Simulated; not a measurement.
# SiO2: a test of stability by relaxation, part 3 of 3

This session takes SiO2 and sets out to break the symmetry and see whether a relaxation comes back.

DFT r2SCAN, scalar-relativistic, plane waves, PAW. The steps go on from the part before.

## (6) Zero of energy

Reference values: F = -3560.1586 eV; pressure 0.00 GPa; largest force 0.001 eV/Å; gap on the mesh 6.56 eV. It was computed beforehand with the settings of the runs below.

## (7) Breaking the symmetry

Atom 6 moved 0.45 Å. Displacements in the unstrained cell, with the mean shift removed:

```
atom  ux (Å)  uy (Å)  uz (Å)
 Si1   0.075   0.002  -0.003
 Si2   0.075   0.002  -0.003
  O3   0.075   0.002  -0.003
  O4   0.075   0.002  -0.003
  O5   0.075   0.002  -0.003
  O6  -0.374  -0.012   0.015
```

## (8) Single point of the disturbed structure

input.yaml

```yaml
crystal:
  lattice:
    - [-2.4732446033, 2.4732446033, 3.6563572069]
    - [2.4732446033, -2.4732446033, 3.6563572069]
    - [2.4732446033, 2.4732446033, -3.6563572069]
  atoms:
    - { symbol: Si, position: [7.01441e-05, 0.014725261, 0.0156287388] }
    - { symbol: Si, position: [0.7500701441, 0.264725261, 0.5156287388] }
    - { symbol: O, position: [0.9732366319, 0.639725261, 0.8637952266] }
    - { symbol: O, position: [0.3750701441, 0.2378917488, 0.3637952266] }
    - { symbol: O, position: [0.7769036563, 0.139725261, 0.167462251] }
    - { symbol: O, position: [0.8746492797, -0.0467927926, 0.5736898184] }
basis:
  ecutwfc: 500
kpoints:
  mp_grid: { grid: [6, 6, 6] }
hamiltonian:
  xc: r2scan
scf:
  occupations: { method: gaussian, width: 0.05 }
output:
  forces: true
  stress: true
  eigenvalues: true
```

Started as:

```console
dft run input.yaml --threads 2 --pin off --max-ram 5120MiB --backend cpu --events-out ev --progress --plain --runs-dir out
```

Log, cut to the lines that bear on the results:

```text
Warning: RAYON_NUM_THREADS=2 ignored (pool sized by the plan → 2); use --threads N
[...]
Pseudopotentials: kind: paw
Pseudopotential: Si, paw, valence charge 4, recommended cutoff 500 eV (meta_gga), Si.paw
Pseudopotential: O, paw, valence charge 6, recommended cutoff 500 eV (meta_gga), O.paw
Functional definition: r2SCAN
[...]
Crystal: 6 atoms, lattice volume = 89.463 Å³
[...]
  atom   3  O     -0.56486143     0.60953393    -1.07717627
  atom   4  O      0.09075750    -0.05811761    -0.00558837
  atom   5  O     -0.67675597    -0.76096416     1.28005733
  atom   6  O      5.21171672     0.32788375    -0.30372836
[...]
--- Stress (GPa, compression-positive) ---
      -10.611292      -0.282698       0.302523
       -0.282699      -8.074082       4.223133
        0.302523       4.223137      -4.497169
  P = ⅓ Tr σ = -7.7275 GPa (-77.275 kbar)
--- Band table (eV; the first three rows and the last of 112) ---
[... band rows left out ...]
[...]
```

Run time: 20 s. Hardware: 2 threads of Intel Xeon Platinum 8259CL at 2.50GHz (Skylake/Cascade Lake), shared host; peak memory 0.72 GiB.

## (9) Relaxation of the disturbed structure

Edit input.yaml of step 8 so:

```diff
@@ -24 +24,5 @@
   eigenvalues: true
+relax:
+  adjacent_minimum: "off"
+  f_tol: 0.01
+  max_steps: 80
```

Started as:

```console
dft run input.yaml --threads 2 --pin off --max-ram 5120MiB --backend cpu --events-out ev --progress --plain --runs-dir out
```

Log, cut to the lines that bear on the results:

```text
Warning: output.stress: scf.convergence.dr2_threshold = 1e-7 eV (the SCF's general default) is looser than the 6e-10 eV advised for a printed stress (1e-10 eV for each atom of the cell: 6). What an SCF threshold leaves in a stress goes as its square root, and in the free energy as the [...]
Warning: RAYON_NUM_THREADS=2 ignored (pool sized by the plan → 2); use --threads N
[...]
Pseudopotentials: kind: paw
Pseudopotential: Si, paw, valence charge 4, recommended cutoff 500 eV (meta_gga), Si.paw
Pseudopotential: O, paw, valence charge 6, recommended cutoff 500 eV (meta_gga), O.paw
[...]
--- Relaxed structure (5 steps of the walk, 5 accepted, 0 SCFs on fresh bases) ---
  F+E_penalty+E_count = -3560.15858208 eV   max|allowed force component| = 2.930e-3 eV/Å
  atoms:
    - { symbol: Si, position: [-5.381712665118087e-5, -3.307505040127643e-5, -8.698169945043296e-5] }
    - { symbol: Si, position: [0.7500441417938781, 0.24995810878654764, 0.500014089196726] }
    - { symbol: O, position: [0.9727931756420074, 0.6250101730627338, 0.8483947893195378] }
    - { symbol: O, position: [0.3749978796261599, 0.2228637448134203, 0.34787293108609224] }
    - { symbol: O, position: [0.7771970604153458, 0.1256070360164994, 0.15220881638476078] }
    - { symbol: O, position: [0.8750215598492596, 0.026594012571200018, 0.6515963559123336] }
```

It took 2 min on 2 threads of Intel Xeon Platinum 8259CL at 2.50GHz (Skylake/Cascade Lake), shared host; peak memory 0.79 GiB.

Relaxation path:

| step | energy from step 1 (eV/cell) | largest force component (eV/Å) |
| --- | --- | --- |
| 1 | 0.0000 | 5.2117 |
| 2 | -0.7027 | 3.2675 |
| 3 | -1.1728 | 0.2880 |
| 4 | -1.1782 | 0.0029 |
| 5 | -1.1782 | 0.0029 |

Step 1 is the start.

## (10) What came out

What follows sums up all 3 parts. Changes of volume or cell count from the first structure of part 1.

```
                                                                           quantity                                      value
                  cost of the disturbance (test of stability by relaxation, step 3)                             135.9 meV/atom
end of the relaxation, from the reference (test of stability by relaxation, step 3)                              +0.0 meV/atom
                        final space group (test of stability by relaxation, step 3)  I-42d (tolerance 0.05 Å; reference I-42d)
                            volume change (test of stability by relaxation, step 3)                                    -0.13 %
                  cost of the disturbance (test of stability by relaxation, step 7)                             196.4 meV/atom
end of the relaxation, from the reference (test of stability by relaxation, step 7)                              +0.0 meV/atom
                        final space group (test of stability by relaxation, step 7)  I-42d (tolerance 0.05 Å; reference I-42d)
```

In words: Test of stability by relaxation, step 3: the relaxation returns to the undisturbed structure, within 1.5 meV/atom: a sign of a true local minimum against this disturbance. Test of stability by relaxation, step 7: the relaxation returns to the undisturbed structure, within 1.5 meV/atom: a sign of a true local minimum against this disturbance.
